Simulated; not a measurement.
Crystal: Sn2Pt.

```
Pt Sn
1.0
     0.00000    3.21250    3.21250
     3.21250    0.00000    3.21250
     3.21250    3.21250    0.00000
Pt Sn
1 2
Direct
  0.00000 0.00000 0.00000
  0.75000 0.75000 0.75000
  0.25000 0.25000 0.25000
```

Base run:

```yaml
Program: an electronic-structure code
Functional: revPBE
Potentials_or_basis: built-in PAW
Cutoff: "420 eV (not typed: the program's choice for these potentials)"
k_mesh: 7 × 7 × 7
Occupations: fermi-dirac, width 0.05 eV
Spin: no spin polarisation
```

Its results: band gap on the k mesh none (metal or under the smearing width); pressure 8.2 GPa.

Q: The run is repeated on the same cell with these changes: functional from revPBE to r2SCAN; cutoff from 420 eV (not typed: the program's choice for these potentials) to 500 eV (not typed: the program's choice for these potentials). What comes out?

A: Band gap on the k mesh none (metal or under the smearing width); pressure 3.2 GPa.

Caveats: spin-orbit coupling is left out, which moves the levels of the heavy elements; the PAW data sets come from PBE, with cores solved anew for the run's functional, which leaves a small shift of forces and pressure.

Wall times with 3 atoms in the input: revPBE band structure, 8.7 s; r2SCAN band structure, 10 s. They ran on one thread of Intel Xeon at 2.3 GHz. The times give a sense of scale, and aren't a controlled comparison. The hosts were shared, and the program was a development build.
